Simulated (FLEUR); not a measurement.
# Ba (Im-3m) in FLEUR: a series of runs, part 3 of 4

FLEUR MaX-R8.1 (later development tree).

## (4) Band structure, PBEsol

inp.xml reads:

```xml
<?xml version="1.0" encoding="UTF-8" standalone="no"?>
<fleurInput fleurInputVersion="0.39">
   <comment>
      Ba                                                                                                  
   </comment>
   <calculationSetup>
      <cutoffs Kmax="4.1" Gmax="12.7" GmaxXC="12.7" numbands="0"/>
      <scfLoop itmax="60" minDistance="0.00001" maxIterBroyd="15" imix="Anderson" alpha="0.05" precondParam="0.0" spinf="2.0" sdNocoIR="T"/>
      <coreElectrons ctail="T" frcor="F" kcrel="0" coretail_lmax="0"/>
      <xcFunctional name="PBEs" relativisticCorrections="F"/>
      <magnetism jspins="1"/>
      <soc l_soc="F" theta="0.0" phi="0.0" spav="F"/>
      <expertModes spex="0" secvar="F"/>
      <geometryOptimization l_f="F" forcealpha="1.0" forcemix="BFGS" epsdisp="0.00001" epsforce="0.00001"/>
      <ldaU l_linMix="F" mixParam="0.05" spinf="1.0"/>
   </calculationSetup>
   <cell>
      <bzIntegration valenceElectrons="20.0" mode="hist" fermiSmearingEnergy="0.00183747">
         <kPointListSelection listName="default-1"/>
         <!-- k-points included here -->
         <xi:include xmlns:xi="http://www.w3.org/2001/XInclude" href="kpts.xml"> </xi:include>
      </bzIntegration>
      <!-- symmetry operations included here -->
      <xi:include xmlns:xi="http://www.w3.org/2001/XInclude" href="sym.xml"> </xi:include>
      <bulkLattice scale="1.0">
         <bravaisMatrix>
            <row-1>   -4.7365985313098999     4.7365985313098999     4.7365985313098999</row-1>
            <row-2>    4.7365985313098999    -4.7365985313098999     4.7365985313098999</row-2>
            <row-3>    4.7365985313098999     4.7365985313098999    -4.7365985313098999</row-3>
         </bravaisMatrix>
      </bulkLattice>
   </cell>
   <atomSpecies>
      <species name="Barium (Ba)" element="Ba" atomicNumber="56">
         <mtSphere radius="2.66" gridPoints="879" logIncrement="0.015"/>
         <atomicCutoffs lmax="11" lnonsphr="8"/>
         <electronConfig flipSpins="F">
            <coreConfig>(1s1/2) (2s1/2) (2p1/2) (2p3/2) (3s1/2) (3p1/2) (3p3/2) (4s1/2) (3d3/2) (3d5/2) (4p1/2) (4p3/2)</coreConfig>
            <valenceConfig>(5s1/2) (4d3/2) (4d5/2) (5p1/2) (5p3/2) (6s1/2)</valenceConfig>
         </electronConfig>
         <energyParameters s="6" p="5" d="4" f="4"/>
         <lo type="SCLO" l="0" n="5" eDeriv="0"/>
         <lo type="HELO" l="1" n="6" eDeriv="0"/>
         <lo type="HELO" l="1" n="6" eDeriv="1"/>
         <lo type="HELO" l="2" n="5" eDeriv="0"/>
         <lo type="HELO" l="2" n="5" eDeriv="1"/>
         <lo type="SCLO" l="3" n="4" eDeriv="2"/>
      </species>
   </atomSpecies>
   <atomGroups>
      <atomGroup species="Barium (Ba)">
         <relPos label="                   1">.0000000000 .0000000000 .0000000000</relPos>
         <force calculate="T" relaxXYZ="TTT"/>
      </atomGroup>
   </atomGroups>
   <output dos="F" band="F" slice="F">
      <checks vchk="F" cdinf="F"/>
      <bandDOS minEnergy="-.5*Htr" maxEnergy="0.5*Htr" sigma="0.015" storeEVData="T"/>
      <vacuumDOS vacdos="F" integ="F" star="F" nstars="0" locx1="0.0" locy1="0.0" locx2="0.0" locy2="0.0" nstm="0" tworkf="0.0"/>
      <unfoldingBand unfoldBand="F" supercellX="1" supercellY="1" supercellZ="1"/>
      <plotting iplot="0" polar="F">
         <plot TwoD="T" vec1="  1.0  0.0  0.0" vec2="  0.0  1.0  0.0" vec3="  0.0  0.0  1.0" zero="  0.0  0.0  0.0" file="plot"/>
      </plotting>
      <chargeDensitySlicing numkpt="0" minEigenval="0.0" maxEigenval="0.0" nnne="0" pallst="F"/>
      <specialOutput eonly="F"/>
      <moessbauerParams electricFieldGradient="T" isomerShift="T" coreHyperfine="T" valenceHyperfine="T"/>
      <magneticCircularDichroism mcd="F" energyLo="-10.0" energyUp="0.0"/>
   </output>
  <!-- We include the file relax.xml here to enable relaxations (see documentation) -->
  <xi:include xmlns:xi="http://www.w3.org/2001/XInclude" href="relax.xml"> <xi:fallback/> </xi:include>
</fleurInput>
```

crystal.txt reads:

```
Ba
&input cartesian=F /
-2.5065000000  2.5065000000  2.5065000000
2.5065000000  -2.5065000000  2.5065000000
2.5065000000  2.5065000000  -2.5065000000
1.8897261246
1.0 1.0 1.0

1
56 0.0000000000  0.0000000000  0.0000000000

&kpt div1=8 div2=8 div3=8 gamma=T /
```

inp.xml (bands) reads:

```
<?xml version="1.0" encoding="UTF-8" standalone="no"?>
<fleurInput fleurInputVersion="0.39">
   <comment>
      Ba                                                                                                  
   </comment>
   <calculationSetup>
      <cutoffs Kmax="4.1" Gmax="12.7" GmaxXC="12.7" numbands="0"/>
      <scfLoop itmax="60" minDistance="0.00001" maxIterBroyd="15" imix="Anderson" alpha="0.05" precondParam="0.0" spinf="2.0" sdNocoIR="T"/>
      <coreElectrons ctail="T" frcor="F" kcrel="0" coretail_lmax="0"/>
      <xcFunctional name="PBEs" relativisticCorrections="F"/>
      <magnetism jspins="1"/>
      <soc l_soc="F" theta="0.0" phi="0.0" spav="F"/>
      <expertModes spex="0" secvar="F"/>
      <geometryOptimization l_f="F" forcealpha="1.0" forcemix="BFGS" epsdisp="0.00001" epsforce="0.00001"/>
      <ldaU l_linMix="F" mixParam="0.05" spinf="1.0"/>
   </calculationSetup>
   <cell>
      <bzIntegration valenceElectrons="20.0" mode="hist" fermiSmearingEnergy="0.00183747">
         <kPointListSelection listName="path-1"/>
         <!-- k-points included here -->
         <xi:include xmlns:xi="http://www.w3.org/2001/XInclude" href="kpts.xml"> </xi:include>
      </bzIntegration>
      <!-- symmetry operations included here -->
      <xi:include xmlns:xi="http://www.w3.org/2001/XInclude" href="sym.xml"> </xi:include>
      <bulkLattice scale="1.0">
         <bravaisMatrix>
            <row-1>   -4.7365985313098999     4.7365985313098999     4.7365985313098999</row-1>
            <row-2>    4.7365985313098999    -4.7365985313098999     4.7365985313098999</row-2>
            <row-3>    4.7365985313098999     4.7365985313098999    -4.7365985313098999</row-3>
         </bravaisMatrix>
      </bulkLattice>
   </cell>
   <atomSpecies>
      <species name="Barium (Ba)" element="Ba" atomicNumber="56">
         <mtSphere radius="2.66" gridPoints="879" logIncrement="0.015"/>
         <atomicCutoffs lmax="11" lnonsphr="8"/>
         <electronConfig flipSpins="F">
            <coreConfig>(1s1/2) (2s1/2) (2p1/2) (2p3/2) (3s1/2) (3p1/2) (3p3/2) (4s1/2) (3d3/2) (3d5/2) (4p1/2) (4p3/2)</coreConfig>
            <valenceConfig>(5s1/2) (4d3/2) (4d5/2) (5p1/2) (5p3/2) (6s1/2)</valenceConfig>
         </electronConfig>
         <energyParameters s="6" p="5" d="4" f="4"/>
         <lo type="SCLO" l="0" n="5" eDeriv="0"/>
         <lo type="HELO" l="1" n="6" eDeriv="0"/>
         <lo type="HELO" l="1" n="6" eDeriv="1"/>
         <lo type="HELO" l="2" n="5" eDeriv="0"/>
         <lo type="HELO" l="2" n="5" eDeriv="1"/>
         <lo type="SCLO" l="3" n="4" eDeriv="2"/>
      </species>
   </atomSpecies>
   <atomGroups>
      <atomGroup species="Barium (Ba)">
         <relPos label="                   1">.0000000000 .0000000000 .0000000000</relPos>
         <force calculate="T" relaxXYZ="TTT"/>
      </atomGroup>
   </atomGroups>
   <output dos="F" band="T" slice="F">
      <checks vchk="F" cdinf="F"/>
      <bandDOS minEnergy="-.5*Htr" maxEnergy="0.5*Htr" sigma="0.015" storeEVData="T"/>
      <vacuumDOS vacdos="F" integ="F" star="F" nstars="0" locx1="0.0" locy1="0.0" locx2="0.0" locy2="0.0" nstm="0" tworkf="0.0"/>
      <unfoldingBand unfoldBand="F" supercellX="1" supercellY="1" supercellZ="1"/>
      <plotting iplot="0" polar="F">
         <plot TwoD="T" vec1="  1.0  0.0  0.0" vec2="  0.0  1.0  0.0" vec3="  0.0  0.0  1.0" zero="  0.0  0.0  0.0" file="plot"/>
      </plotting>
      <chargeDensitySlicing numkpt="0" minEigenval="0.0" maxEigenval="0.0" nnne="0" pallst="F"/>
      <specialOutput eonly="F"/>
      <moessbauerParams electricFieldGradient="T" isomerShift="T" coreHyperfine="T" valenceHyperfine="T"/>
      <magneticCircularDichroism mcd="F" energyLo="-10.0" energyUp="0.0"/>
   </output>
  <!-- We include the file relax.xml here to enable relaxations (see documentation) -->
  <xi:include xmlns:xi="http://www.w3.org/2001/XInclude" href="relax.xml"> <xi:fallback/> </xi:include>
</fleurInput>
```

Potentials or basis: all-electron, FLAPW.

Run with:

```
> inpgen -f crystal.txt -profile fastHighL
> # inp.xml edited to the form shown
> fleur_MPI
> fleur_MPI   # second run, on inp.xml (bands)
```

Log:

```text
Welcome to FLEUR        (www.flapw.de)
      MaX-Release 8.1          (www.max-centre.eu)

 ========== k-point set info ==========
 Selected k-point list: default-1
 k-point list type: mesh
 8 x 8 x 8
 Number of k points: 29

 ------------Calculation Setup---------------------------
 Number of MPI-tasks      :            1
 Number of PE/node        :            1
 Number of OMP-threads    :            1
 Most efficient MPI parallelization for:
           1          29
 Additional eigenvalue parallelization possible
 Number of basis functions:          573
 Approximate size of matrices (H+S) per k-point:         0.005 GB
 --------------------------------------------------------
 Iteration:     1   Distance:       2.83291542 me/bohr^3
 Iteration:     2   Distance:       2.67126985 me/bohr^3
 Iteration:     3   Distance:       0.48965455 me/bohr^3
 Iteration:     4   Distance:       0.04702915 me/bohr^3
 Iteration:     5   Distance:       0.04134753 me/bohr^3
 Iteration:     6   Distance:       0.00769791 me/bohr^3
 Iteration:     7   Distance:       0.00095461 me/bohr^3
 Iteration:     8   Distance:       0.00085350 me/bohr^3
 Iteration:     9   Distance:       0.00007106 me/bohr^3
 Iteration:    10   Distance:       0.00001193 me/bohr^3
 Iteration:    11   Distance:       0.00000326 me/bohr^3

 ********************************************************************
 Run finished successfully
 Stop message:
   all done
 ********************************************************************
```

output (bands):

```text
Welcome to FLEUR        (www.flapw.de)
      MaX-Release 8.1          (www.max-centre.eu)

 ========== k-point set info ==========
 Selected k-point list: path-1
 k-point list type: path
 Number of k points: 60

 ------------Calculation Setup---------------------------
 Number of MPI-tasks      :            1
 Number of PE/node        :            1
 Number of OMP-threads    :            1
 Most efficient MPI parallelization for:
           1           2           3           4           5           6          10          12          15          20          30          60
 Additional eigenvalue parallelization possible
 Number of basis functions:          573
 Approximate size of matrices (H+S) per k-point:         0.005 GB
 --------------------------------------------------------
 Fermi energy correction for metals:
 Fermi energy in bands.* files may not be consistent with last density.
 Please correct it manually (e.g. in band.gnu file).

 Note: Band structure data (together with different weights) is also stored in the banddos.hdf file.
       A convenient way of extracting and plotting the data from that file is by making use of the

 ********************************************************************
 Run finished successfully
 Stop message:
   Charge density postprocessing done.
 ********************************************************************
```

out.xml (last iteration):

```text
<iteration numberForCurrentRun="   11" overallNumber="   11">
         <energyParameters units="Htr">
            <atomicEP atomType="1" spin="1" branch="6s" branchLowest="-0.68" branchHighest="3.02" value="0.0959206309"/>
            <atomicEP atomType="1" spin="1" branch="5p" branchLowest="-6.26" branchHighest="0.03" value="-0.3125623175"/>
            <atomicEP atomType="1" spin="1" branch="4d" branchLowest="-27.69" branchHighest="-2.91" value="-2.8734103349"/>
            <atomicEP atomType="1" spin="1" branch="4f" branchLowest="-9.99" branchHighest="0.56" value="0.3556655671"/>
            <loAtomicEP atomType="1" spin="1" branch="5s" branchLowest="-8.57" branchHighest="-0.68" value="-0.8656508380"/>
            <heloAtomicEP atomType="1" spin="1" branch="6p" branchLowest="2.45" branchHighest="2.45" value="2.4456031740"/>
            <heloAtomicEP atomType="1" spin="1" branch="6p" branchLowest="2.45" branchHighest="2.45" value="2.4456031740"/>
            <heloAtomicEP atomType="1" spin="1" branch="5d" branchLowest="0.82" branchHighest="0.82" value="0.8223746928"/>
            <heloAtomicEP atomType="1" spin="1" branch="5d" branchLowest="0.82" branchHighest="0.82" value="0.8223746928"/>
            <loAtomicEP atomType="1" spin="1" branch="4f" branchLowest="-9.99" branchHighest="0.56" value="0.3552404856"/>
[... 76 lines left out ...]
            <densityEffectivePotentialIntegral value="-13696.9341514884"/>
            <chargeDenXCDenIntegral value="-195.0833828077"/>
            <FockExchangeEnergyValence value="0.0000000000"/>
            <FockExchangeEnergyCore value="0.0000000000"/>
            <atomTypeDependentContributions atomType="1">
               <electronNucleiInteractionDifferentMTs value="9876.7851216634"/>
               <MadelungTerm value="-28.5882559199"/>
            </atomTypeDependentContributions>
            <tkbTimesEntropy value="0.0002964572"/>
            <freeEnergy value="-8136.1729786251"/>
            <extrapolationTo0K value="-8136.1728303965"/>
         </totalEnergy>
         <densityConvergence units="me/bohr^3">
            <chargeDensity spin="1" distance="0.0000032576"/>
         </densityConvergence>
      </iteration>
```

Run time: 28 s. Hardware: 1 thread of Arm Neoverse V2, shared host; peak memory 0.07 GiB.

What came out:

```
Free energy                                           : -221396.5455 eV
Band gap along the path                               : none (metal or under the smearing width)
Valence electrons inside the program's atomic spheres : Ba 17.37 (radii Ba 2.66 bohr)
```

Levels at the corners of the path, in eV from the Fermi level:
```
point  band 6  band 7  band 8  band 9  band 10  band 11  band 12  band 13  band 14  band 15
    Γ  -28.84  -13.76  -13.76  -13.76    -2.75     1.84     1.84     1.84     3.27     3.27
    H  -28.76  -14.08  -14.08  -14.08    -0.51    -0.51     4.02     4.02     4.02     4.77
    N  -28.79  -14.22  -13.91  -13.76    -0.88     0.70     1.26     3.22     3.82     4.60
    Γ  -28.84  -13.76  -13.76  -13.76    -2.75     1.84     1.84     1.84     3.27     3.27
    P  -28.79  -13.99  -13.99  -13.99     0.54     0.54     0.54     3.51     3.92     3.92
    H  -28.76  -14.08  -14.08  -14.08    -0.51    -0.51     4.02     4.02     4.02     4.77
    P  -28.79  -13.99  -13.99  -13.99     0.54     0.54     0.54     3.51     3.92     3.92
    N  -28.79  -14.22  -13.91  -13.76    -0.88     0.70     1.26     3.22     3.82     4.60
```

Core levels (eV from the Fermi level):
```csv
atom,levels
1 Ba,"1s1/2 -37208.0, 2s1/2 -5875.2, 2p1/2 -5534.6, 2p3/2 -5153.1, 3s1/2 -1236.2, 3p1/2 -1093.2, 3p3/2 -1019.5, 4s1/2 -238.4, 3d3/2 -768.5, 3d5/2 -752.7, 4p1/2 -186.5, 4p3/2 -171.1"
```

Caveat: spin-orbit coupling is left out, which moves the levels of the heavy elements.

## (5) Equation of state, PBEsol, 59.21 Å³/atom (volume scaled by 0.94)

inp.xml: that of step 4 with these lines changed.

```diff
@@ -24,3 +24,3 @@
       <xi:include xmlns:xi="http://www.w3.org/2001/XInclude" href="sym.xml"> </xi:include>
-      <bulkLattice scale="1.0">
+      <bulkLattice scale="0.9795861087">
          <bravaisMatrix>
```

Run with:

```
> inpgen -f crystal.txt -profile fastHighL
> # inp.xml edited to the form shown
> fleur_MPI
```

Wall time 20 s (1 thread of Arm Neoverse V2, shared host); peak memory 0.08 GiB.

It converged, with:

- Free energy: -221396.5564 eV
- Band gap on the k mesh: none (metal or under the smearing width)
- Valence electrons inside the program's atomic spheres: Ba 17.38 (radii Ba 2.66 bohr)

## (6) Equation of state, PBEsol, 60.47 Å³/atom (volume scaled by 0.96)

inp.xml: that of step 5 with these lines changed.

```diff
@@ -24,3 +24,3 @@
       <xi:include xmlns:xi="http://www.w3.org/2001/XInclude" href="sym.xml"> </xi:include>
-      <bulkLattice scale="0.9795861087">
+      <bulkLattice scale="0.9864848297">
          <bravaisMatrix>
```

Potentials or basis: all-electron, FLAPW.

Run with:

```
> inpgen -f crystal.txt -profile fastHighL
> # inp.xml edited to the form shown
> fleur_MPI
```

Run time: 20 s. Hardware: 1 thread of Arm Neoverse V2, shared host; peak memory 0.08 GiB.

It converged, with:

* Free energy: -221396.5541 eV
* Band gap on the k mesh: none (metal or under the smearing width)
* Valence electrons inside the program's atomic spheres: Ba 17.38 (radii Ba 2.66 bohr)

## (7) Equation of state, PBEsol, 62.99 Å³/atom

inp.xml: that of step 6 with these lines changed.

```diff
@@ -24,3 +24,3 @@
       <xi:include xmlns:xi="http://www.w3.org/2001/XInclude" href="sym.xml"> </xi:include>
-      <bulkLattice scale="0.9864848297">
+      <bulkLattice scale="1.0000000000">
          <bravaisMatrix>
```

Run with:

```
> inpgen -f crystal.txt -profile fastHighL
> # inp.xml edited to the form shown
> fleur_MPI
```

Run time: 24 s. Hardware: 1 thread of Arm Neoverse V2, shared host; peak memory 0.08 GiB.

The run converged. Its results:

| Quantity | Value |
| --- | --- |
| Free energy | -221396.5455 eV |
| Band gap on the k mesh | none (metal or under the smearing width) |
| Valence electrons inside the program's atomic spheres | Ba 17.37 (radii Ba 2.66 bohr) |

## (8) Equation of state, PBEsol, 65.51 Å³/atom (volume scaled by 1.04)

inp.xml: that of step 7 with these lines changed.

```diff
@@ -24,3 +24,3 @@
       <xi:include xmlns:xi="http://www.w3.org/2001/XInclude" href="sym.xml"> </xi:include>
-      <bulkLattice scale="1.0000000000">
+      <bulkLattice scale="1.0131594038">
          <bravaisMatrix>
```

Run with:

```
> inpgen -f crystal.txt -profile fastHighL
> # inp.xml edited to the form shown
> fleur_MPI
```

It took 26 s on 1 thread of Arm Neoverse V2, shared host; peak memory 0.08 GiB.

Results (log left out):

```yaml
Free_energy: -221396.5322 eV
Band_gap_on_the_k_mesh: none (metal or under the smearing width)
Valence_electrons_inside_the_program's_atomic_spheres: Ba 17.36 (radii Ba 2.66 bohr)
```

## (9) Equation of state, PBEsol, 66.77 Å³/atom (volume scaled by 1.06)

inp.xml: that of step 8 with these lines changed.

```diff
@@ -24,3 +24,3 @@
       <xi:include xmlns:xi="http://www.w3.org/2001/XInclude" href="sym.xml"> </xi:include>
-      <bulkLattice scale="1.0131594038">
+      <bulkLattice scale="1.0196128224">
          <bravaisMatrix>
```

Potentials or basis: all-electron, FLAPW.

Run with:

```
> inpgen -f crystal.txt -profile fastHighL
> # inp.xml edited to the form shown
> fleur_MPI
```

Wall time 26 s (1 thread of Arm Neoverse V2, shared host); peak memory 0.08 GiB.

It converged, with:

```yaml
Free_energy: -221396.5240 eV
Band_gap_on_the_k_mesh: none (metal or under the smearing width)
Valence_electrons_inside_the_program's_atomic_spheres: Ba 17.36 (radii Ba 2.66 bohr)
```

## (10) Equation of state, PBEsol

No new run: the results of the series are fitted here.

Results:

* Equilibrium volume: 57.98 Å³/atom (rough: see the caveat)
* Bulk modulus: 9.8 GPa (rough)

Energy against volume, from the lowest point:
| volume (Å³/atom) | energy (meV/atom) |
| --- | --- |
| 59.209 | 0.00 |
| 60.469 | 2.29 |
| 62.989 | 10.95 |
| 65.508 | 24.27 |
| 66.768 | 32.43 |

Caveat: the minimum lies near or beyond the end of the volumes run. Spin-orbit coupling is left out, which matters for the levels of Ba.

(Part 3 of 4 ends here.)
